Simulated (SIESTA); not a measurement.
FeSi2 (Linzhiite):

```xyz
3
Lattice="2.6840 0.0000 0.0000 0.0000 2.6840 0.0000 0.0000 0.0000 5.1280" Properties=species:S:1:pos:R:3 pbc="T T T"
Fe    0.0000    0.0000    0.0000
Si    1.3420    1.3420    3.7434
Si    1.3420    1.3420    1.3846
```

* Program: SIESTA 5.4.2
* Task: single point
* Functional: PBE
* Potentials or basis: PseudoDojo 0.4 standard (PBE files)
* Basis: DZP (energy shift 0.003 Ry; two zetas on semicore shells)
* Grid cutoff: 800 Ry
* Energy shift: 0.003 Ry
* k mesh: 10 × 10 × 5
* Occupations: fermi-dirac, width 0.05 eV
* Spin: collinear spin, ferromagnetic start
* Starting moments: [3.0, 0.0, 0.0] μB

On this cell: pressure 4.9 GPa; largest force 0.535 eV/Å; net moment 0.10 μB per cell; site moments Fe +0.11; Si -0.01 μB; band gap on the k mesh none (metal or under the smearing width).

The same run follows on a disturbed copy (atoms moved at random, drawn with an rms of 0.05 Å):

```
Fe Si
1.0
     2.68400    0.00000    0.00000
     0.00000    2.68400    0.00000
     0.00000    0.00000    5.12800
Fe Si
1 2
Cartesian
  -0.0445 -0.0251 -0.0213
  1.3811 1.3652 3.7607
  1.3138 1.3145 1.3726
```

Task: What does the disturbed cell give?

Result: The energy (extrapolated to zero smearing) moves by +18.8 meV/atom; pressure 6.2 GPa; largest force 1.427 eV/Å; net moment 0.11 μB per cell; site moments Fe +0.13; Si -0.01 μB; band gap on the k mesh none (metal or under the smearing width).

Forces on the atoms (eV/Å):
```
Fe   0.566  0.272  0.462
Si  -0.525 -0.317 -1.289
Si  -0.036  0.044  0.827
```

Stress tensor (GPa, compression positive):
```
6.83 0.41 2.01
0.41 7.07 1.48
2.01 1.48 4.67
```

Caveats: short orbitals over semicore shells can move pressures by several GPa; the basis of atomic orbitals isn't converged, which shifts pressures, moduli and gaps.

Cost: of two timed runs behind this (PBE single point; inputs of 3 atoms), the shorter took 6.2 min of wall time and the longer 7 min, on one thread of Intel Xeon 6975P-C (Granite Rapids). Launch command of the longer: `siesta < FeSi2.fdf > FeSi2.out 2>&1`. The hosts were shared with other jobs.
